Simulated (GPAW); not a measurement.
SrFeO3:

```
CELL_PARAMETERS angstrom
3.82881 0.00000 0.00000
0.00000 3.82881 0.00000
0.00000 0.00000 3.82881
ATOMIC_POSITIONS crystal
Sr 0.00000 0.00000 0.00000
Fe 0.50000 0.50000 0.50000
O 0.50000 0.50000 0.00000
O 0.50000 0.00000 0.50000
O 0.00000 0.50000 0.50000
```

The cell is a database's computed one.

* Program: GPAW 26.7.0
* Task: relaxation of cell and atoms
* Functional: PBEsol
* Dispersion: D3
* Potentials or basis: PAW data sets generated in the run's folder for this functional
* Cutoff: 800 eV
* Basis: pw
* k mesh: 5 × 5 × 5
* Occupations: fermi-dirac, width 0.05 eV
* Spin: collinear spin, ferromagnetic start
* Starting moments: [0.0, 3.0, 0.0, 0.0, 0.0] μB

At the start: pressure -6.6 GPa; volume 11.23 Å³/atom.

Q: Where does the relaxation end?

A: Over 4 steps the energy falls by 8.6 meV/atom and the volume is 10.80 Å³/atom (-3.8 %); space group Pm-3m (No. 221, to 0.05 Å); moment 3.09 μB per cell.

Step by step:
```
step  energy change (eV)  largest force (eV/Å)  pressure (GPa)  volume (Å³)
   1              0.0000                0.0000           -6.64        56.13
   2             -0.0084                0.0000           -6.02        55.91
   3             -0.0426                0.0000            0.50        53.85
   4             -0.0431                0.0000           -0.03        54.00
```

Final structure:
```xyz
5
Lattice="3.7799 0.0000 0.0000 0.0000 3.7799 0.0000 0.0000 0.0000 3.7799" Properties=species:S:1:pos:R:3 pbc="T T T"
Sr    0.0000    0.0000    0.0000
Fe    1.8899    1.8899    1.8899
O     1.8899    1.8899    0.0000
O     1.8899    0.0000    1.8899
O     0.0000    1.8899    1.8899
```

Caveat: each step starts from the last one's moments, so a moment once lost doesn't come back; the real-space grid changes only in steps as the cell moves; a cell with one magnetic atom can't hold antiferromagnetic order, which such compounds often take; pairwise dispersion overbinds metals, which lowers pressure and volume.

Timing: the PBEsol+D3 cell relaxation behind this (5 atoms in its input) needed 2 min (wall time) on one thread of Arm Neoverse V2. The host was shared with other jobs.
